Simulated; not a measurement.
Set up this calculation, as the native input.

| Quantity | Value |
| --- | --- |
| Task | relaxation of cell and atoms |
| Functional | PBE |
| Potentials or basis | built-in PAW |
| Cutoff | 420 eV (not typed: the program's choice for these potentials) |
| k mesh | 7 × 7 × 4 |
| Occupations | fermi-dirac, width 0.05 eV |
| Spin | no spin polarisation |
| Hubbard terms | Ta d U = 6.2 eV |
| Hubbard projectors | ortho-atomic (the default) |
| Double counting | fll (the default) |

The system is Ta2O5.

```
Ta O
1.0
     3.84141    0.00000    0.00000
     0.00000    3.86272    0.00000
    -1.81894    0.00000    6.52896
Ta O
2 5
Direct
  0.35047 0.00000 0.20869
  0.64953 0.00000 0.79131
  0.50000 0.00000 0.50000
  0.81024 0.00000 0.12938
  0.18976 0.00000 0.87062
  0.33788 0.50000 0.20167
  0.66212 0.50000 0.79833
```

The cell comes from a database or a generator and needn't be the stable form of this composition.

These files were run (other wordings do the same):

input.yaml

```yaml
crystal:
  lattice:
    - [3.8414080139, 0.0, 0.0]
    - [0.0, 3.86271575, 0.0]
    - [-1.8189421445, 0.0, 6.5289594201]
  atoms:
    - { symbol: Ta, position: [0.35046927, 0.0, 0.20868547] }
    - { symbol: Ta, position: [0.64953073, 0.0, 0.79131453] }
    - { symbol: O, position: [0.5, 0.0, 0.5] }
    - { symbol: O, position: [0.81023943, 0.0, 0.12937875] }
    - { symbol: O, position: [0.18976057, 0.0, 0.87062125] }
    - { symbol: O, position: [0.3378757, 0.5, 0.20167071] }
    - { symbol: O, position: [0.6621243, 0.5, 0.79832929] }
hamiltonian:
  xc: pbe
  pseudopotentials: { kind: paw }
  hubbard: { sites: [{ species: Ta, l: d, u_eff: 6.2 }] }
kpoints:
  mp_grid: { grid: [7, 7, 4] }
scf:
  occupations: { method: fermi_dirac, width: 0.05 }
output:
  forces: true
  stress: true
  eigenvalues: true
  write_density: true
  write_potential: true
  elf: true
  volumetric_format: npy
relax:
  f_tol: 0.01
  max_steps: 40
  cell: { stress_tol: 0.05 }
```

Potentials or basis: built-in PAW.

Launch:

```console
$ dft run input.yaml --threads 4 --pin off --max-ram 11264MiB --backend cpu --events-out ev --progress --plain --runs-dir out
```

Results of the run:

* Relaxed volume: 14.31 Å³/atom
* Relaxed cell: a = 3.906 Å, b = 3.894 Å, c = 6.867 Å, α = 90.00°, β = 106.45°, γ = 90.00°
* Space group after relaxing (to 0.05 Å): Cmmm (No. 65)
* Energy gained by relaxing: 11.3 meV/atom
* Ionic steps: 8
* Pressure after relaxing: 0.0 GPa
* Band gap on the k mesh: 3.05 eV, indirect (least direct gap 3.64 eV)

Caveat: odd divisions of the mesh miss points on the zone boundary, where band edges often lie, so the gap on the mesh can be too wide; the plane-wave basis is chosen anew once the cell has moved, so the energies of steps on either side of that aren't comparable; the pressure holds a Pulay correction of +0.6 GPa for the finite cutoff; spin-orbit coupling is left out, which moves the levels of the heavy elements.

Run time: 40 s on 4 threads of Arm Neoverse V2, with other jobs on the host, peak memory 0.63 GiB.
